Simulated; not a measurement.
This script for a convergence test of the plane-wave cutoff of TiH, space group P6_3/mmc with the program through its Python package holds a mistake.

`ecut_tih.py`
```python
# -*- coding: utf-8 -*-
"""Convergence of TiH with the plane-wave cutoff."""

import dft as az
import pandas as pd


def main():
    structure = (
        az.Lattice.from_parameters(2.877582, 2.877582, 5.263294, alpha=90.0, beta=90.0, gamma=120.0)
        .atom("Ti", [0.0, 0.0, 0.0])
        .atom("Ti", [0.0, 0.0, 0.5])
        .atom("H", [2 / 3, 1 / 3, 0.75])
        .atom("H", [1 / 3, 2 / 3, 0.25])
    )

    job = (
        structure.calculation()
        .functional(az.Functional.PBESOL)
        .kpoints(9, 9, 5)  # the mesh must be finer for metals
        .occupations("fermi_dirac")  # the run then minimises F = E - TS
        .scf(max_iterations=5)
    )

    rows = []
    for value in [250, 300, 350, 400]:
        rep = job.basis(value).run().report
        rows.append((value, rep["free_energy_ev"] / len(rep["lattice"]["sites"]), rep["n_iterations"], rep["n_pw"]))

    table = pd.DataFrame(rows, columns=["cutoff (eV)", "F/atom (eV)", "iterations", "plane waves"])
    print(table.round(5).to_string(index=False))

    # the last row is the reference
    for row in rows[:-1]:
        shift = 1000 * (row[1] - rows[-1][1])
        print(f"{row[0]}: {shift:+.2f} meV/atom" + ("  (within 5 meV)" if abs(shift) < 5 else ""))


if __name__ == "__main__":
    main()
```

Output of `python ecut_tih.py`:
```text
DeckWarning: basis.ecutwfc = 250 eV is below the records' recommended 420 eV, and the density's cutoff is lower with it unless basis.ecutrho_ratio is high enough to keep the records' density cutoff: compare with a run at a higher cutoff
Traceback (most recent call last):
  File "ecut_tih.py", line 40, in <module>
    main()
    ~~~~^^
  File "ecut_tih.py", line 27, in main
    rep = job.basis(value).run().report
          ~~~~~~~~~~~~~~~~~~~~^^
  ...
dft.NonConvergedError: did not converge after 5 iterations: dr2 = 2.02e-6 (threshold 1.00e-7), under the density mixer `msr1`, which `scf.mixing.algorithm: auto` chose by the deck's other keys (type `scf.mixing.algorithm: msr1` to keep it); raise `scf.max_iter`, which need not help a stalled SCF, or adjust the mixing (`scf.mixing`) or, under a smearing, its width (`scf.occupations.width`, in either direction: another width is another result); this SCF holds its density and magnetisation to the symmetry operations that it keeps, and cannot end on a state that breaks one of them: if the state sought breaks one, re-run with `crystal.symmetry.detect: false`, without `crystal.symmetry.time_reversal: true`, on a non-collinear deck whose state breaks time reversal, with `crystal.symmetry.time_reversal: false` beside it (there exact exchange or a DFT+U term alone can polarise the run; a magnetic state wants starting moments), where the deck allows it (that run may end on another state, and need not converge either) — the other mixer that `auto` picks from is left to try (`scf.mixing.algorithm: broyden`); it can need more iterations, either can converge an SCF that the other leaves [...]
```
(Warnings from the package without file and line, shortened; library frames cut from the traceback.)

Find the fault and give the corrected script.

The fault: the SCF is allowed too few iterations. The correction:

Script `ecut_tih.py`:
```python
# -*- coding: utf-8 -*-
"""Convergence of TiH with the plane-wave cutoff."""

import dft as az
import pandas as pd


def main():
    structure = (
        az.Lattice.from_parameters(2.877582, 2.877582, 5.263294, alpha=90.0, beta=90.0, gamma=120.0)
        .atom("Ti", [0.0, 0.0, 0.0])
        .atom("Ti", [0.0, 0.0, 0.5])
        .atom("H", [2 / 3, 1 / 3, 0.75])
        .atom("H", [1 / 3, 2 / 3, 0.25])
    )

    job = (
        structure.calculation()
        .functional(az.Functional.PBESOL)
        .kpoints(9, 9, 5)  # the mesh must be finer for metals
        .occupations("fermi_dirac")  # the run then minimises F = E - TS
    )

    rows = []
    for value in [250, 300, 350, 400]:
        rep = job.basis(value).run().report
        rows.append((value, rep["free_energy_ev"] / len(rep["lattice"]["sites"]), rep["n_iterations"], rep["n_pw"]))

    table = pd.DataFrame(rows, columns=["cutoff (eV)", "F/atom (eV)", "iterations", "plane waves"])
    print(table.round(5).to_string(index=False))

    # the last row is the reference
    for row in rows[:-1]:
        shift = 1000 * (row[1] - rows[-1][1])
        print(f"{row[0]}: {shift:+.2f} meV/atom" + ("  (within 5 meV)" if abs(shift) < 5 else ""))


if __name__ == "__main__":
    main()
```

The mended script runs so:

```console
$ python ecut_tih.py
DeckWarning: basis.ecutwfc = 250 eV is below the records' recommended 420 eV, and the density's cutoff is lower with it unless basis.ecutrho_ratio is high enough to keep the records' density cutoff: compare with a run at a higher cutoff
DeckWarning: basis.ecutwfc = 300 eV is below the records' recommended 420 eV, and the density's cutoff is lower with it unless basis.ecutrho_ratio is high enough to keep the records' density cutoff: compare with a run at a higher cutoff
DeckWarning: basis.ecutwfc = 350 eV is below the records' recommended 420 eV, and the density's cutoff is lower with it unless basis.ecutrho_ratio is high enough to keep the records' density cutoff: compare with a run at a higher cutoff
DeckWarning: basis.ecutwfc = 400 eV is below the records' recommended 420 eV, and the density's cutoff is lower with it unless basis.ecutrho_ratio is high enough to keep the records' density cutoff: compare with a run at a higher cutoff
 cutoff (eV)  F/atom (eV)  iterations  plane waves
         250  -1244.45600           6          337
         300  -1244.91164           6          429
         350  -1244.97951           6          563
         400  -1244.98606           6          677
250: +530.06 meV/atom
300: +74.42 meV/atom
350: +6.55 meV/atom
```
(Warnings from the package without file and line.)

Notes:
- The run is spin-unpolarised.
- For a metal this k-point mesh is coarse: on a finer one energies can move by several to tens of meV an atom and pressures by half a GPa or more, differences at one mesh by less.
- The structure comes from a database of computed cells and needn't be a stable or known phase.
- Shifts are counted from the last row, which is itself no proven limit.
- Timing: 4.2 s on 1 thread of Arm Neoverse V1, with other jobs on the host, peak memory 0.4 GiB.
